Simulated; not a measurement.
## AlGaN2 (P3m1), zone-centre modes

Method: DFT LDA, scalar-relativistic, plane waves, PAW. The runs took a 420 eV cutoff, a Γ-centred 12×12×4 mesh and Gaussian smearing (0.05 eV). No spin polarisation.

Zero of the scan (relaxed at this level; it needn't be the usual structure):

```
Al Ga N
1.0
     3.11940    0.00000    0.00000
    -1.55970    2.70148    0.00000
     0.00000    0.00000   10.10419
Al Ga N
2 2 4
Direct
  0.00000 0.00000 0.49976
  0.00000 0.00000 0.99976
  0.66667 0.33333 0.24860
  0.66667 0.33333 0.74860
  0.66667 0.33333 0.05642
  0.66667 0.33333 0.55642
  0.00000 0.00000 0.31342
  0.00000 0.00000 0.81342
```

Harmonic modes by finite displacements of 0.02 Å, without the LO–TO term. The cell doubles the primitive one, so its zone centre also holds the primitive cell's point q = (0, 0, 1/2).

(1) At this geometry, is the structure stable against these modes?

(2) List the wavenumbers in cm⁻¹.

Answers

(1) Yes: no mode is imaginary beyond 10 cm⁻¹, and only the three translations lie near zero.

(2) 0, 0, 0, 111, 111, 162, 162, 185, 185, 238, 351, 425, 577, 577, 579, 579, 605, 652, 652, 653, 653, 716, 733, 816.

Cost: 1 run of about 8.7 core-minutes, on Intel Xeon Processor @ 2.50GHz (Skylake/Cascade Lake) (shared hosts).